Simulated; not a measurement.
# Calculated gradients around a point defect for Si with arsenic replacing Si

Defect: arsenic replacing Si, cell charge +1, 54 atoms; a supercell of Si (diamond type, Fd-3m) built from an entry of the Crystallography Open Database (COD), with the ions relaxed around the defect (PBE).

```cif
data_Si53As
_symmetry_space_group_name_H-M 'F-43m'
_symmetry_Int_Tables_number 216
_cell_length_a 16.2921
_cell_length_b 16.2921
_cell_length_c 16.2921
_cell_angle_alpha 90.000
_cell_angle_beta 90.000
_cell_angle_gamma 90.000
loop_
_atom_site_label
_atom_site_type_symbol
_atom_site_symmetry_multiplicity
_atom_site_Wyckoff_symbol
_atom_site_fract_x
_atom_site_fract_y
_atom_site_fract_z
As As 4 a 0.0000 0.0000 0.0000
Si2 Si 48 h 0.1673 0.0012 0.1673
Si5 Si 16 e 0.3336 0.8336 0.1664
Si9 Si 16 e 0.6668 0.6668 0.3332
Si15 Si 24 f 0.5000 0.6663 0.5000
Si28 Si 16 e 0.0858 0.9142 0.0858
Si29 Si 24 g 0.2500 0.9160 0.2500
Si33 Si 48 h 0.5833 0.7493 0.4167
Si41 Si 16 e 0.4167 0.5833 0.4167
Si54 Si 4 c 0.7500 0.2500 0.7500
```

One atom of each set is listed; the run and its k-mesh use a cell of 54 atoms with edges of 11.52, 11.52, 11.52 Å.

Level of theory: DFT, PBE, plane waves and PAW (field gradients read without the response of the frozen cores, which leaves them typically 4 to 6 % off), scalar-relativistic, 420 eV cutoff, Γ-centred 3×3×3 k-points, Fermi–Dirac smearing 0.01 eV, cell charge +1.

V_zz is the principal component of the electric field gradient with the largest magnitude, η = (V_xx − V_yy)/V_zz and C_Q = eQV_zz/h.

Moments used: Q(75As) = 311.0 mb. A dash for C_Q marks nuclei without such a moment.

Question: What gradients do the nuclei at and around the defect feel?

Answer: The run is not spin-polarised.

| site | atoms alike | distance (Å) | to the next image (Å) | V_zz (10²¹ V/m²) | η | C_Q (MHz) |
| --- | --- | --- | --- | --- | --- | --- |
| As | 1 | 0.00 | 11.52 | 0.00 | – | 0 |
| Si28 | 4 | 2.42 | 9.64 | 4.81 | 0.00 | – |
| Si2 | 12 | 3.86 | 7.67 | 0.68 | 0.29 | – |
| Si33 | 12 | 4.51 | 8.03 | -0.22 | 0.63 | – |
| Si15 | 6 | 5.44 | 8.58 | -0.11 | 0.64 | – |
| Si29 | 6 | 5.92 | 5.92 | 0.43 | 0.77 | – |
| Si9 | 4 | 6.65 | 6.65 | -0.11 | 0.00 | – |
| Si5 | 4 | 6.65 | 6.65 | -0.13 | 0.00 | – |
| Si54 | 1 | 7.05 | 7.05 | 0.00 | – | – |
| Si41 | 4 | 7.06 | 7.06 | 0.047 | 0.00 | – |

In the pure host every site is cubic and has no gradient, so all of these come from the defect and its images; values under about 0.05 can also be noise of the relaxation.

The impurity has 4 Si at 2.42 Å.

The defect repeats with the cell of 54 atoms, so it feels its images. Si29, Si9, Si5, Si54 and Si41 lie about as near to a second image as to the first, so V_zz and η there (zeros too) aren't those beside a lone defect. The relaxation keeps the site symmetry -43m of the start, so the impurity can't leave its site; a start off the site could end lower. A uniform background compensates the cell's charge. With a gap of 0.5 eV on this mesh, small gradients can still move by 0.1 × 10²¹ V/m² or more as the k-mesh gets denser.

The relaxation (3 steps) took 33 s of wall time (1.9 min of CPU time) and 3.7 GiB at its peak, on 4 threads of Intel Xeon 6975P-C (Granite Rapids) (x86_64; 8 cores open to the job, memory cap 8.0 GiB, no GPU), a shared host with a load of 0.3 a core.
